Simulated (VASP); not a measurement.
# GaGe₅₃: relaxation of the atoms

GaGe₅₃, defect, 54 atoms in the cell. PBE; PAW potentials Ga_d, Ge_d (PBE set).

## Input

INCAR:
```
GGA = PE
PREC = Normal
ENCUT = 350
EDIFF = 1E-6
ISMEAR = 0
SIGMA = 0.02
LREAL = Auto
LASPH = True
ALGO = Normal
NELM = 100
IBRION = 2
NSW = 80
EDIFFG = -0.02
ISIF = 2
NCORE = 2
LWAVE = False
LCHARG = False
ISPIN = 2
MAGMOM = 0.2 0 0 0 0 0 0 0 0 0 0 0 0 0 0 0 0 0 0 0 0 0 0 0 0 0 0 0.2 0.2 0 0.2 0 0 0 0 0 0.2 0 0 0 0 0 0 0 0 0 0 0 0 0 0 0 0 0
LORBIT = 11
NUPDOWN = 1
```

KPOINTS:
```
k-points
0
Gamma
  1 1 1
```

POSCAR:
```
GaGe53
1.0
    0.0000000000      8.4867300000      8.4867300000
    8.4867300000      0.0000000000      8.4867300000
    8.4867300000      8.4867300000      0.0000000000
Ga Ge
1 53
Direct
    0.2514250000      0.2497430000      0.2514790000
    0.2500000000      0.2500000000      0.5833330000
    0.2500000000      0.2500000000      0.9166670000
    0.2500000000      0.5833330000      0.2500000000
    0.2500000000      0.5833330000      0.5833330000
    0.2500000000      0.5833330000      0.9166670000
    0.2500000000      0.9166670000      0.2500000000
    0.2500000000      0.9166670000      0.5833330000
    0.2500000000      0.9166670000      0.9166670000
    0.5833330000      0.2500000000      0.2500000000
    0.5833330000      0.2500000000      0.5833330000
    0.5833330000      0.2500000000      0.9166670000
    0.5833330000      0.5833330000      0.2500000000
    0.5833330000      0.5833330000      0.5833330000
    0.5833330000      0.5833330000      0.9166670000
    0.5833330000      0.9166670000      0.2500000000
    0.5833330000      0.9166670000      0.5833330000
    0.5833330000      0.9166670000      0.9166670000
    0.9166670000      0.2500000000      0.2500000000
    0.9166670000      0.2500000000      0.5833330000
    0.9166670000      0.2500000000      0.9166670000
    0.9166670000      0.5833330000      0.2500000000
    0.9166670000      0.5833330000      0.5833330000
    0.9166670000      0.5833330000      0.9166670000
    0.9166670000      0.9166670000      0.2500000000
    0.9166670000      0.9166670000      0.5833330000
    0.9166670000      0.9166670000      0.9166670000
    0.1613300000      0.1677790000      0.1662390000
    0.1651740000      0.1658960000      0.5038950000
    0.1666670000      0.1666670000      0.8333330000
    0.1654040000      0.5009280000      0.1688360000
    0.1666670000      0.5000000000      0.5000000000
    0.1666670000      0.5000000000      0.8333330000
    0.1666670000      0.8333330000      0.1666670000
    0.1666670000      0.8333330000      0.5000000000
    0.1666670000      0.8333330000      0.8333330000
    0.4954870000      0.1687450000      0.1707860000
    0.5000000000      0.1666670000      0.5000000000
    0.5000000000      0.1666670000      0.8333330000
    0.5000000000      0.5000000000      0.1666670000
    0.5000000000      0.5000000000      0.5000000000
    0.5000000000      0.5000000000      0.8333330000
    0.5000000000      0.8333330000      0.1666670000
    0.5000000000      0.8333330000      0.5000000000
    0.5000000000      0.8333330000      0.8333330000
    0.8333330000      0.1666670000      0.1666670000
    0.8333330000      0.1666670000      0.5000000000
    0.8333330000      0.1666670000      0.8333330000
    0.8333330000      0.5000000000      0.1666670000
    0.8333330000      0.5000000000      0.5000000000
    0.8333330000      0.5000000000      0.8333330000
    0.8333330000      0.8333330000      0.1666670000
    0.8333330000      0.8333330000      0.5000000000
    0.8333330000      0.8333330000      0.8333330000
```

Commands:
```
cat potpaw_PBE.64/Ga_d/POTCAR potpaw_PBE.64/Ge_d/POTCAR > POTCAR
mpirun -np 4 vasp_gam > vasp.out
```

## Result

- Ionic steps: 22
- SCF steps in all: 180

Ionic steps:

| Step | Energy (eV) | Largest force (eV/A) | SCF steps |
|---|---|---|---|
| 1 | -221.04162 | 0.6679 | 27 |
| 2 | -221.11911 | 0.2409 | 21 |
| 3 | -221.12264 | 0.1714 | 7 |
| 4 | -221.12300 | 0.1759 | 6 |
| 5 | -221.13700 | 0.1686 | 16 |
| 6 | -221.14070 | 0.3625 | 11 |
| 7 | -221.14892 | 0.1762 | 8 |
| 8 | -221.15668 | 0.1949 | 8 |
| 9 | -221.16918 | 0.2453 | 9 |
| 10 | -221.17815 | 0.1558 | 7 |
| 13 | -221.18630 | 0.0514 | 6 |
| 14 | -221.18632 | 0.0503 | 3 |
| 15 | -221.18705 | 0.0356 | 6 |
| 16 | -221.18756 | 0.0252 | 6 |
| 17 | -221.18741 | 0.0316 | 6 |
| 18 | -221.18768 | 0.0259 | 6 |
| 19 | -221.18768 | 0.0260 | 3 |
| 20 | -221.18769 | 0.0262 | 3 |
| 21 | -221.18787 | 0.0220 | 4 |
| 22 | -221.18794 | 0.0196 | 4 |

VASP 6.6.1 took 1984 s on 4 cores (AMD EPYC 7R13 (Zen 3)), a shared host.
